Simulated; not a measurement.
Computed with DFT r2SCAN, scalar-relativistic, plane waves, PAW.

Cutoff 500 eV; k points 9×9×9 on the computed 3-atom cell (Γ-centred); Gaussian smearing, width 0.02 eV; no spin polarisation.

```
CELL_PARAMETERS angstrom
2.06575 1.19266 6.50929
-2.06575 1.19266 6.50929
0.00000 -2.38532 6.50929
ATOMIC_POSITIONS crystal
Cd 0.00000 0.00000 0.00000
Br 0.25000 0.25000 0.25000
Br 0.75000 0.75000 0.75000
```

Task: Is this geometry at equilibrium? Which atom feels the largest force?

Result: It isn't. Atom 3 (Br) feels (0.00, 0.00, -0.62) eV/Å, 0.615 eV/Å in size, and symmetry-related atoms feel the same size.

Task: Give all forces and the stress.

Result:
| atom | Fx | Fy | Fz |
| --- | --- | --- | --- |
| Cd1 | 0.000 | 0.000 | 0.000 |
| Br2 | 0.000 | 0.000 | 0.615 |
| Br3 | 0.000 | 0.000 | -0.615 |
Stress (GPa, compression positive):
```
-3.33  0.00  0.00
 0.00 -3.33  0.00
 0.00  0.00 -3.08
```

 The cell holds layers, and where no dispersion correction was added their binding is poorly described.

Time and hardware: the r2SCAN single point behind this (3 atoms in its input) needed 59 s on one thread (processor not recorded). The command was `dft run input.yaml --threads 1 --pin off --max-ram 1331MiB --backend cpu --events-out ev --progress --plain --runs-dir out`. The program was a development build.
